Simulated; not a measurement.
Level of theory: DFT PBE, scalar-relativistic, plane waves, PAW. Settings: cutoff 420 eV, Γ-centred meshes spaced at most about 0.3 Å⁻¹, and about 0.25 Å⁻¹ or finer for metals (2π included), Gaussian smearing. No spin polarisation.

Temperature and zero-point effects are left out.

**Question.** Order these relaxed structures of PtI2 by energy, lowest first, with the energy over the lowest of them.
A.

```
Pt I
1.0
    -1.75333    1.75333    7.69992
     1.75333   -1.75333    7.69992
     1.75333    1.75333   -7.69992
Pt I
1 2
Direct
  0.00000 0.00000 0.00000
  0.38424 0.38424 0.00000
  0.61576 0.61576 0.00000
```

B.

```
Pt I
1.0
     2.04958    1.18332    6.32380
    -2.04958    1.18332    6.32380
     0.00000   -2.36665    6.32380
Pt I
1 2
Direct
  0.00000 0.00000 0.00000
  0.74699 0.74699 0.74699
  0.25301 0.25301 0.25301
```

**Answer.** B (0 meV/atom), A (535 meV/atom). Forms: B cadmium chloride type, R-3m; A I4/mmm. Counting I atoms around Pt (those within 1.25 times the shortest such distance or 1.15 times the sum of covalent radii): B has Pt 6; A has Pt 8. Both come from invented guesses. The lowest form computed isn't among them: it has space group P2_1/c (No. 14), 38.4 Å³/atom, is reached from a Materials Project cell and lies 269 meV/atom below the best shown. Even the lowest of the cells shown lies +0.10 eV/atom against the elements.

No dispersion correction is applied, so the spacing and binding between layers, chains or molecules are poorly described (R-3m, I4/mmm), and this can change margins and order among such cells. These runs have no spin–orbit coupling, which can matter for I and Pt. Cells relaxed within their symmetry can be saddle points. Some candidate types were left out of the draw beforehand, so a known form may be missing.
